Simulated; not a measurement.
**MnAlGe (P4/nmm): equation of state**

One table from this session's results is given with a row withheld; the runs are named, their logs left out.

Computed with an electronic-structure code (DFT PBE, scalar-relativistic, plane waves, PAW, unless a step's input says otherwise).

These runs use a low cutoff (300 eV) and a coarse mesh on purpose, to show what cheap settings give: their numbers aren't properties of the material.

### The starting structure

Symmetry: P4/nmm, No. 129, tetragonal system. Conventional cell: a = 3.888 Å, b = 3.888 Å, c = 5.942 Å, α = 90.00°, β = 90.00°, γ = 90.00°. Mn (site symmetry -4m2) is surrounded by 4 Ge at 2.55 Å and 4 Al at 2.61 Å and 4 Mn at 2.75 Å. Around Al (site symmetry 4mm) lie 5 Ge at 2.54 to 2.75 Å and 4 Mn at 2.61 Å. Ge (site symmetry 4mm) is surrounded by 5 Al at 2.54 to 2.75 Å and 4 Mn at 2.55 Å.

As a file:

```
CELL_PARAMETERS angstrom
3.88808 0.00000 0.00000
0.00000 3.88808 0.00000
0.00000 0.00000 5.94160
ATOMIC_POSITIONS crystal
Mn 0.00000 0.00000 0.00000
Mn 0.50000 0.50000 0.00000
Al 0.50000 0.00000 0.70605
Al 0.00000 0.50000 0.29395
Ge 0.50000 0.00000 0.27842
Ge 0.00000 0.50000 0.72158
```

An earlier run at PBE left this cell at 14.970 Å³/atom and -0.01 GPa (4×4×4 mesh).

Volume factors to run: 0.980, 1.020, 0.960, 1.040.

The first run:

input.yaml reads:

```yaml
crystal:
  lattice:
    - [3.8619869408, 0.0, 0.0]
    - [0.0, 3.8619869408, 0.0]
    - [0.0, 0.0, 5.9017234649]
  atoms:
    - { symbol: Mn, position: [0.0, 0.0, 0.0], spin: 2.2 }
    - { symbol: Mn, position: [0.5, 0.5, 0.0], spin: 2.2 }
    - { symbol: Al, position: [0.5, 0.0, 0.7060515257] }
    - { symbol: Al, position: [0.0, 0.5, 0.2939484743] }
    - { symbol: Ge, position: [0.5, 0.0, 0.2784188749] }
    - { symbol: Ge, position: [0.0, 0.5, 0.7215811251] }
basis:
  ecutwfc: 300
  ecutrho_ratio: 4
kpoints:
  mp_grid: { grid: [4, 4, 4] }
hamiltonian:
  xc: pbe
scf:
  occupations: { method: gaussian, width: 0.05 }
output:
  forces: true
  stress: true
  eigenvalues: true
  populations: true
magnetization:
  spin_polarized: true
relax:
  f_tol: 0.01
  max_steps: 40
  cell: { stress_tol: 0.1, fix: [volume] }
```

Launch:

```sh
$ dft run input.yaml --threads 1 --pin off --max-ram 2560MiB --backend cpu --events-out ev --progress --plain --runs-dir out
```

Steps of the session up to this table: At 0.980 of the relaxed volume; At 1.020 of the relaxed volume; At 0.960 of the relaxed volume; Volume × 1.040.

One table of the session follows, with a row left open; its other results are not shown here.

It belongs to the step «The fit». 

```
volume (Å³/atom)  energy (meV/atom)  pressure (GPa)  moment of atom 1 (μB)
          14.371               6.87            5.38                   1.94
          14.671               1.90            2.55                   1.97
          14.970               0.00           -0.01                   2.00
          15.269                  ?               ?                      ?
          15.569               6.05           -3.80                   2.15
```

Q: Estimate the row for volume (Å³/atom) = 15.269 from the others.

Worked estimate for «energy (meV/atom)». A straight line through the neighbours (14.970, 0.00) and (15.569, 6.05) gives 0.00 + (6.05 − 0.00) × (15.269 − 14.970) / (15.569 − 14.970) = 3.02; a parabola fitted to 3 rows on both sides gives 1.38.

**Answer.** energy (meV/atom): 0.22; pressure (GPa): -2.23; moment of atom 1 (μB): 2.02. In «energy (meV/atom)» the line misses by +2.80 and the parabola by +1.16.

Caveats from the session: Warnings in the runs' records: cutoff below recommended, stability check not made.

Cost: 5 of the runs behind this (inputs of 6 atoms) needed 22 to 60 s of wall time each (median 27 s), on one thread of Intel Xeon 6975P-C (Granite Rapids). The hosts were shared with other jobs. The program was a development build.
